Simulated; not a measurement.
Crystal: ScGa3.

```
Ga Sc
1.0
     4.09500    0.00000    0.00000
     0.00000    4.09500    0.00000
     0.00000    0.00000    4.09500
Ga Sc
3 1
Cartesian
  2.0475 2.0475 0.0000
  2.0475 0.0000 2.0475
  0.0000 2.0475 2.0475
  0.0000 0.0000 0.0000
```

* Program: an electronic-structure code
* Task: relaxation of cell and atoms
* Functional: revPBE
* Dispersion: D4
* Potentials or basis: built-in PAW
* Cutoff: 420 eV (not typed: the program's choice for these potentials)
* k mesh: 7 × 7 × 7
* Occupations: fermi-dirac, width 0.05 eV
* Spin: no spin polarisation

At the start: volume 17.17 Å³/atom.

Q: How do energy, volume and symmetry change on relaxing?

A: It ends after 5 steps and the volume is 16.33 Å³/atom (-4.9 %); space group Pm-3m (No. 221, to 0.05 Å).

The path:
| step | energy change (eV) | largest force (eV/Å) | volume (Å³) |
| --- | --- | --- | --- |
| 1 | 0.0000 | 0.0000 | 68.67 |
| 2 | -0.0343 | 0.0000 | 63.96 |
| 3 | -0.0412 | 0.0000 | 65.49 |
| 4 | -0.0413 | 0.0000 | 65.32 |
| 5 | -0.0399 | 0.0000 | 65.32 |

Final structure:
```
CELL_PARAMETERS angstrom
4.02732 0.00000 0.00000
0.00000 4.02732 0.00000
0.00000 0.00000 4.02732
ATOMIC_POSITIONS crystal
Ga 0.50000 0.50000 0.00000
Ga 0.50000 0.00000 0.50000
Ga 0.00000 0.50000 0.50000
Sc 0.00000 0.00000 0.00000
```

Caveat: the plane-wave basis is chosen anew once the cell has moved, so the energies of steps on either side of that aren't comparable; pairwise dispersion overbinds metals, which lowers pressure and volume; the PAW data sets come from PBE, with cores solved anew for the run's functional, which leaves a small shift of forces and pressure.

The revPBE+D4 cell relaxation behind this (4 atoms in its input) took 4.4 s on 2 threads of Intel Xeon 6975P-C (Granite Rapids), with a peak memory of 0.42 GiB. Launch command: `dft run input.yaml --threads 2 --pin off --max-ram 5632MiB --backend cpu --events-out ev --progress --plain --runs-dir out`. The host was shared, so the time is rough. The program was a development build.
